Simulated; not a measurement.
Several inputs for AlHO2

Cell: an entry of the Crystallography Open Database (COD) whose atoms were relaxed with PBE, the cell held.

```
Al H O
1.0
     9.32000    0.00000    0.00000
     0.00000    2.81200    0.00000
     0.00000    0.00000    4.31500
Al H O
4 4 8
Direct
  0.85873 0.25000 0.04860
  0.14127 0.75000 0.95140
  0.64127 0.75000 0.54860
  0.35873 0.25000 0.45140
  0.09505 0.25000 0.42302
  0.90495 0.75000 0.57698
  0.40495 0.75000 0.92302
  0.59505 0.25000 0.07698
  0.19587 0.25000 0.69882
  0.80413 0.75000 0.30118
  0.30413 0.75000 0.19882
  0.69587 0.25000 0.80118
  0.05487 0.25000 0.20170
  0.94513 0.75000 0.79830
  0.44513 0.75000 0.70170
  0.55487 0.25000 0.29830
```

Atoms are numbered from 1 in the order listed; like atoms form one site, named after its first atom.

Reference run. Method: Kohn–Sham DFT, PBE, plane waves and PAW, scalar-relativistic, 420 eV cutoff, Γ-centred 3×7×5 k-points, Fermi–Dirac smearing 0.02 eV.

It gives V_zz (10²¹ V/m²) O13 7.21 (η 0.11), H 2.05 (η 0.02), Al 0.61 (η 0.74), among others. Each of these runs changes the input as listed (caps on SCF iterations aside):

A. basis.ecutwfc: not typed → 800 eV; scf.eigensolver.kind: not typed → davidson; basis.precision: not typed → f64
B. scf.occupations.width: 0.02 → not typed; scf.occupations.method: fermi_dirac → tetrahedron_uncorrected; scf.convergence.dr2_threshold: not typed → 1e-08

Question: Which of these changes matter for the gradients?

Answer: 

```
run  O13 V_zz (η)   H V_zz (η)  Al V_zz (η)  largest change of a gradient tensor, all atoms       note
  A   7.17 (0.11)  2.01 (0.03)  0.61 (0.74)                                            0.05  converged
  B   7.21 (0.11)  2.05 (0.02)  0.61 (0.74)                                            0.00  converged
```

Run A moves them most, on H (V_zz from 2.05 to 2.01).

Run A changes basis.ecutwfc, basis.precision together, so the table can't tell their shares apart.

On the reference run: At this cell the PBE pressure is 12 GPa, so with PBE the cell would grow if it were relaxed. The entry's cell may itself be off. The entry's hydrogen positions were far off; the other atoms hardly move on relaxation.

Cost: 3 timed runs behind this (inputs of 16 atoms) took 5.8 to 29 s of wall time each, on one thread of Intel Xeon 6975P-C (Granite Rapids). Launch command: `dft run input.yaml --threads 1 --pin off --max-ram 2560MiB --backend cpu --events-out ev --progress --plain --runs-dir out`. The hosts were shared with other jobs. The program was a development build.
